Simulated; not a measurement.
Ca4Mg3H14 — electric field gradients

The cell is a Materials Project structure (computed, not necessarily an observed phase).

```cif
data_structure
_symmetry_space_group_name_H-M 'P 1'
_symmetry_Int_Tables_number 1
_cell_length_a 6.2395
_cell_length_b 6.2395
_cell_length_c 6.8603
_cell_angle_alpha 90.000
_cell_angle_beta 90.000
_cell_angle_gamma 120.000
_cell_volume 231.30
loop_
_atom_site_label
_atom_site_type_symbol
_atom_site_fract_x
_atom_site_fract_y
_atom_site_fract_z
_atom_site_occupancy
Ca1 Ca 0.00000 0.00000 0.73505 1
Ca2 Ca 0.00000 0.00000 0.26495 1
Ca3 Ca 0.66667 0.33333 0.50000 1
Ca4 Ca 0.33333 0.66667 0.50000 1
Mg5 Mg 0.44633 0.44633 0.00000 1
Mg6 Mg 0.55367 0.00000 0.00000 1
Mg7 Mg 0.00000 0.55367 0.00000 1
H8 H 0.38872 0.38872 0.72366 1
H9 H 0.61128 0.00000 0.72366 1
H10 H 0.00000 0.61128 0.72366 1
H11 H 0.38872 0.38872 0.27634 1
H12 H 0.61128 0.00000 0.27634 1
H13 H 0.00000 0.61128 0.27634 1
H14 H 0.73724 0.73724 0.50000 1
H15 H 0.26276 0.00000 0.50000 1
H16 H 0.00000 0.26276 0.50000 1
H17 H 0.77066 0.77066 0.00000 1
H18 H 0.22934 0.00000 0.00000 1
H19 H 0.00000 0.22934 0.00000 1
H20 H 0.66667 0.33333 0.00000 1
H21 H 0.33333 0.66667 0.00000 1
```

Atom numbers follow the list; atoms alike are taken as one site, whose name carries the number of the first.

Level of theory: DFT, PBE, plane waves and PAW, scalar-relativistic, 420 eV cutoff, Γ-centred 5×5×4 k-points, Fermi–Dirac smearing 0.02 eV.

Conventions: |V_zz| ≥ |V_yy| ≥ |V_xx|, η = (V_xx − V_yy)/V_zz, C_Q = eQV_zz/h.

⁴³Ca: I = 7/2, Q = -40.80 mb; ²⁵Mg: I = 5/2, Q = 199.4 mb; H-2: I = 1, Q = 2.858 mb. Quadrupole moments are those of Pyykkö's year-2017 table.

```csv
site,atoms (order as listed),first shell,V_zz (10²¹ V/m²),η,C_Q (MHz)
Ca1,"1, 2",9 H at 2.30–2.43 Å,-1.33,0.00,1.31
Ca3,"3, 4",9 H at 2.33–2.47 Å,2.45,0.00,-2.41
Mg,"5, 6, 7",5 H at 1.83–2.02 Å,1.79,0.24,8.65
H8,"8, 9, 10, 11, 12, 13","1 Mg at 1.93 Å, 3 Ca at 2.43–2.47 Å",0.30,0.08,0.020
H14,"14, 15, 16",4 Ca at 2.30–2.33 Å,0.13,0.05,0.009
H17,"17, 18, 19","3 Mg at 2.02–2.41 Å, 2 Ca at 2.31 Å",0.21,0.69,0.015
H20,"20, 21",3 Mg at 1.83 Å,-0.72,0.00,-0.050
```

An axis of threefold or higher order runs through Ca1, Ca3 and H20, so V_zz lies along it and η is zero. At H8 and H17 V_zz points along its shortest bond, to Mg (within 7°) in each case.

The run behind this (21 atoms in its input) took 21 s (wall time) on one thread of Arm Neoverse V2. The command was `dft run input.yaml --threads 1 --pin off --max-ram 2560MiB --backend cpu --events-out ev --progress --plain --runs-dir out`. The host was shared, and the program was a development build.
